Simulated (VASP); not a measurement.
SiOs:

```
Os Si
1.0
     2.93779    0.00000    0.00000
     0.00000    2.93779    0.00000
     0.00000    0.00000    2.93779
Os Si
1 1
Direct
  0.00000 0.00000 0.00000
  0.50000 0.50000 0.50000
```

The cell comes from a database or a generator and needn't be the stable form of this composition.

| Quantity | Value |
| --- | --- |
| Program | VASP 6.6.1 |
| Task | single point |
| Functional | r2SCAN |
| Potentials or basis | VASP PAW PBE potentials, release 64 (Os, Si) |
| Cutoff | 900 eV |
| k mesh | 19 × 19 × 19 |
| Occupations | methfessel-paxton, width 0.1 eV |
| Spin | no spin polarisation |

On this cell: pressure 0.6 GPa; largest force zero by symmetry; band gap on the k mesh none (metal or under the smearing width).

The same run follows on a disturbed copy (grid = ENCUT=900 k=19x19x19 ISMEAR=1 SIGMA=0.1 PREC=Accurate EDIFF=1e-08 LREAL=False ADDGRID=False LASPH=True; atoms moved at random, drawn with an rms of 0.1 Å):

```
Os Si
1.0
     2.93779    0.00000    0.00000
     0.00000    2.93779    0.00000
     0.00000    0.00000    2.93779
Os Si
1 1
Direct
  0.97791 0.99978 0.98480
  0.50039 0.51477 0.47553
```

**Question.** What changes?

**Answer.** The energy (extrapolated to zero smearing) moves by +9.7 meV/atom; pressure 1.4 GPa; largest force 0.470 eV/Å; band gap on the k mesh none (metal or under the smearing width).

Forces in eV/Å, atoms in the order of the input:
```
Os   0.368  0.248 -0.155
Si  -0.368 -0.248  0.155
```

Stress tensor (GPa, compression positive):
```
 1.41  0.89 -0.55
 0.89  1.44 -0.37
-0.55 -0.37  1.45
```

Caveats: the PAW data sets were made with another functional, which shifts forces and pressure a little.

Of two timed runs behind this (r2SCAN single point; inputs of 2 atoms), the shorter took 4.6 min of wall time and the longer 71 min, on one MPI rank of AMD EPYC 9R45 (Zen 5). Launch command: `mpirun -np 1 vasp_std > vasp.out`. The hosts were shared with other jobs.
